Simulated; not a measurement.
Here is a calculation.

Contents of input.yaml:

```yaml
crystal:
  lattice:
    - [4.684, -1.698, 0.0]
    - [4.684, 1.698, 0.0]
    - [-3.8309299028, 0.0, 6.79325968]
  atoms:
    - { symbol: Nb, position: [0.8426, 0.8426, 0.8035] }
    - { symbol: Nb, position: [0.1574, 0.1574, 0.1965] }
    - { symbol: As, position: [0.14, 0.14, 0.528] }
    - { symbol: As, position: [0.86, 0.86, 0.472] }
    - { symbol: As, position: [0.5941, 0.5941, 0.8916] }
    - { symbol: As, position: [0.4059, 0.4059, 0.1084] }
hamiltonian:
  xc: pbesol
  pseudopotentials: { kind: paw }
kpoints:
  mp_grid: { grid: [9, 9, 4] }
scf:
  occupations: { method: fermi_dirac, width: 0.05 }
  n_extra_bands: 15
output:
  forces: true
  stress: true
  eigenvalues: true
  dos: { projected: true, de: 0.05, nscf_kmesh: { grid: [14, 14, 6] } }
```

Potentials or basis: built-in PAW.

Launch:

```console
$ dft run input.yaml --threads 2 --pin off --max-ram 5632MiB --backend cpu --events-out ev --progress --plain --runs-dir out
```

Estimate the largest force.

0.195 eV/Å.

What does it give for the density of states at the Fermi level?

0.24 states/eV per cell.

Estimate the pressure.

-2.4 GPa.

Estimate the band gap on the k mesh.

none (metal or under the smearing width).

States per cell in windows of 1 eV (zero at the Fermi level; states under -8 eV left out):
```
from (eV)  total  As 4p  Nb 4d  As 4s  Nb 5s  Nb 4p  Nb 4s
     -8.0   0.00   0.00   0.00   0.00   0.00   0.00   0.00
     -7.0   0.06   0.04   0.01   0.00   0.01   0.00   0.00
     -6.0   2.86   1.99   0.59   0.09   0.14   0.02   0.03
     -5.0   2.74   1.85   0.58   0.16   0.09   0.02   0.02
     -4.0   3.30   2.01   0.94   0.18   0.11   0.02   0.01
     -3.0   5.27   2.85   2.08   0.15   0.08   0.03   0.01
     -2.0   5.72   2.84   2.61   0.08   0.05   0.03   0.00
     -1.0   2.07   0.94   1.04   0.03   0.01   0.01   0.00
      0.0   2.20   0.48   1.53   0.11   0.02   0.00   0.00
      1.0   4.03   1.14   2.30   0.38   0.04   0.01   0.00
      2.0   4.12   1.14   2.41   0.35   0.05   0.00   0.00
      3.0   3.93   1.61   1.85   0.19   0.06   0.00   0.00
      4.0   4.19   2.22   1.47   0.08   0.06   0.00   0.00
      5.0   3.60   1.91   1.00   0.07   0.17   0.00   0.01
      6.0   1.99   0.33   0.13   0.06   0.55   0.00   0.03
      7.0   2.60   0.38   0.11   0.09   0.52   0.00   0.02
```

Caveat: the PAW data sets come from PBE, with cores solved anew for the run's functional, which leaves a small shift of forces and pressure; the density of states is complete only up to the lowest level of the last band computed.

The run behind this (6 atoms in its input) took 49 s of wall time on 2 threads of Arm Neoverse V2, with a peak memory of 1 GiB. The host was shared, so the time is rough. The program was a development build.
